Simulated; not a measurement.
# CrN: convergence with xc grid

Input of the first run (xc grid 1); the others differ in this setting and in those tied to it:

Contents of input.yaml:

```yaml
crystal:
  lattice:
    - [2.6717856673, 0.0, 0.0]
    - [-1.3358928337, 2.3138342614, 0.0]
    - [0.0, 0.0, 2.57894308]
  atoms:
    - { symbol: Cr, position: [0.67117, 0.334628, 0.500601], spin: 3.0 }
    - { symbol: "N", position: [0.331342, 0.686713, 0.013401] }
hamiltonian:
  xc: r2scan
  pseudopotentials: { kind: paw }
magnetization:
  spin_polarized: true
kpoints:
  mp_grid: { grid: [8, 8, 7] }
scf:
  occupations: { method: methfessel_paxton, width: 0.05 }
output:
  forces: true
  stress: true
  eigenvalues: true
basis:
  xc_grid: 1
```

Potentials or basis: built-in PAW.

The run is started by

```console
$ dft run input.yaml --threads 2 --pin off --max-ram 5632MiB --backend cpu --events-out ev --progress --plain --runs-dir out
```

The cell isn't the ideal one: atoms moved at random, drawn with an rms of 0.05 Å.

The cell comes from a database or a generator and needn't be the stable form of this composition.

Hardware: 2 threads of Arm Neoverse V2, with other jobs on the host.

```csv
xc grid,"energy less the tightest run, at zero smearing (meV/atom)",largest force (eV/Å),SCF cycles,CPU time (s),peak memory (GiB)
1,0.07,0.940,23,66,0.43
2,-0.07,0.929,23,64,0.44
3,-0.02,0.929,23,65,0.44
4,0.00,0.929,23,68,0.46
5,0.00,0.929,23,70,0.5
```

Against the tightest run, the energy stays within 1 meV/atom from 1 on; the largest force stays within 0.005 eV/Å from 2 on. The tightest run that finished is the yardstick and may itself not be fully converged.

Caveat, for the tightest run too: the magnetic or orbital state may not be the lowest; the PAW data sets come from PBE, with cores solved anew for the run's functional, which leaves a small shift of forces and pressure; the starting moments weren't kept.
